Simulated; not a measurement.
A run of the program:

input.yaml

```yaml
crystal:
  lattice:
    - [-2.2212, 2.2212, 5.5418]
    - [2.2212, -2.2212, 5.5418]
    - [2.2212, 2.2212, -5.5418]
  atoms:
    - { symbol: Sr, position: [0.0, 0.0, 0.0] }
    - { symbol: Al, position: [0.604282, 0.604282, 0.0] }
    - { symbol: Al, position: [0.395718, 0.395718, 0.0] }
    - { symbol: Al, position: [0.25, 0.75, 0.5] }
    - { symbol: Al, position: [0.75, 0.25, 0.5] }
hamiltonian:
  xc: pbe
  pseudopotentials: { kind: paw }
kpoints:
  mp_grid: { grid: [7, 7, 7] }
scf:
  occupations: { method: fermi_dirac, width: 0.05 }
output:
  forces: true
  stress: true
  eigenvalues: true
relax:
  f_tol: 0.01
  max_steps: 40
```

Potentials or basis: built-in PAW.

Command:

```sh
$ dft run input.yaml --threads 2 --pin off --max-ram 5632MiB --backend cpu --events-out ev --progress --plain --runs-dir out
```

Hardware: 2 threads of Arm Neoverse V1, on a shared host.

Question: How long does it take, and how much memory?

Answer: It took 9.6 s on 2 threads of Arm Neoverse V1, on a shared host, peak memory 0.38 GiB. Counts: scf iterations 20, plane waves 2139, k points 40, bands 16, ion steps 5.
